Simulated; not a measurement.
The system is HfB2.

```
Hf B
1.0
     3.14000    0.00000    0.00000
    -1.57000    2.71932    0.00000
     0.00000    0.00000    3.48000
Hf B
1 2
Cartesian
  0.0000 0.0000 0.0000
  1.5700 0.9064 1.7400
  0.0000 1.8129 1.7400
```

Program: an electronic-structure code. Alike in all runs: task band structure; potentials or basis all-electron LAPW, scalar-relativistic; no spin polarisation; cell as given; k mesh 10 × 10 × 8; smearing fermi-dirac 0.05 eV; basis error allowed 0.002 eV/atom.

Order these runs on this cell by their pressure, lowest first.
A. level LDA; cutoff (eV) 263
B. level PBEsol; cutoff (eV) 260
C. level r2SCAN; cutoff (eV) 260

A (-10.1 GPa), B (-4.3 GPa), C (-0.6 GPa).

Runs at the PBE level aren't shown here.

Time and hardware: 3 timed runs behind this (inputs of 3 atoms) took 10 to 12 s of wall time each, on 2 threads of Arm Neoverse V1. The hosts were shared, so the times are rough. The program was a development build.
